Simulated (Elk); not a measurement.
Wanted: the native input for an Elk 11.2.3 (patched build) run.

```
Task                : band structure
Functional          : PBEsol
Potentials or basis : APW+lo
rgkmax              : 8
k mesh              : 11 × 11 × 6
Occupations         : fermi-dirac, width 0.05 eV
Spin                : no spin polarisation
Band path           : G-M-K-G-A-L-H-A
tasks               : [0, 21]
Muffin-tin radii    : Rh 2.4 bohr
gmaxvr              : 14
lmaxapw             : 10
lmaxo               : 10
nrmtscf             : 1.5
nempty              : 8
epspot              : 1e-06
epsengy             : 1e-05
maxscl              : 120
tforce              : yes
```

Rh:

```xyz
2
Lattice="2.7310 0.0000 0.0000 -1.3655 2.3651 0.0000 0.0000 0.0000 4.4285" Properties=species:S:1:pos:R:3 pbc="T T T"
Rh    0.0000    1.5767    1.1071
Rh    1.3655    0.7884    3.3214
```

This isn't the form of Rh at room conditions, which is fcc.

One way to write it, as run:

elk.in

```
tasks
  0
  21

xctype
  22

rgkmax
  8.0

gmaxvr
  14.0

lmaxapw
  10

lmaxo
  10

nrmtscf
  1.5

nempty
  8

epspot
  1e-06

epsengy
  1e-05

maxscl
  120

stype
  3

swidth
  0.001837466

tforce
  .true.

plot1d
  8 80
  0.0 0.0 0.0
  0.5 0.0 0.0
  0.3333333333 0.3333333333 0.0
  0.0 0.0 0.0
  0.0 0.0 0.5
  0.5 0.0 0.5
  0.3333333333 0.3333333333 0.5
  0.0 0.0 0.5

sppath
  './'

avec
  5.16080244185 0.00000000000 0.00000000000
  -2.58040122093 4.46938601865 0.00000000000
  0.00000000000 0.00000000000 8.36863135592

atoms
  1
  'Rh.in'
  2
  0.3333333333 0.6666666667 0.2500000000   0.000 0.000 0.000
  0.6666666667 0.3333333333 0.7500000000   0.000 0.000 0.000

ngridk
  11 11 6
```

Rh.in

```
 'Rh'                                       : spsymb
 'rhodium'                                  : spname
  -45.0000                                  : spzn
   187585.2511                              : spmass
  0.298142E-06    2.4000    45.1320    600    : rminsp, rmt, rmaxsp, nrmt
  15                                        : nstsp
   1   0   1   2.00000  T                   : nsp, lsp, ksp, occsp, spcore
   2   0   1   2.00000  T
   2   1   1   2.00000  T
   2   1   2   4.00000  T
   3   0   1   2.00000  T
   3   1   1   2.00000  T
   3   1   2   4.00000  T
   3   2   2   4.00000  T
   3   2   3   6.00000  T
   4   0   1   2.00000  F
   4   1   1   2.00000  F
   4   1   2   4.00000  F
   4   2   2   4.00000  F
   4   2   3   4.00000  F
   5   0   1   1.00000  F
   1                                        : apword
    0.1500   0  F                           : apwe0, apwdm, apwve
   0                                        : nlx
   6                                        : nlorb
   0   2                                    : lorbl, lorbord
    0.1500   0  F                           : lorbe0, lorbdm, lorbve
    0.1500   1  F
   1   2                                    : lorbl, lorbord
    0.1500   0  F                           : lorbe0, lorbdm, lorbve
    0.1500   1  F
   2   2                                    : lorbl, lorbord
    0.1500   0  F                           : lorbe0, lorbdm, lorbve
    0.1500   1  F
   0   2                                    : lorbl, lorbord
    0.1500   0  F                           : lorbe0, lorbdm, lorbve
   -3.0301   0  T
   1   2                                    : lorbl, lorbord
    0.1500   0  F                           : lorbe0, lorbdm, lorbve
   -1.8089   0  T
   2   2                                    : lorbl, lorbord
    0.1500   0  F                           : lorbe0, lorbdm, lorbve
   -0.2190   0  T
```

Potentials or basis: APW+lo.

Run with:

```console
$ OMP_NUM_THREADS=2 elk
```

Results of the run:

```yaml
Band_gap_along_the_path: none (metal or under the smearing width)
Density_of_states_at_the_Fermi_level: 3.68 states/eV per cell
```

It took 38 s on 2 threads of Arm Neoverse V2, on a shared host, peak memory 0.12 GiB.
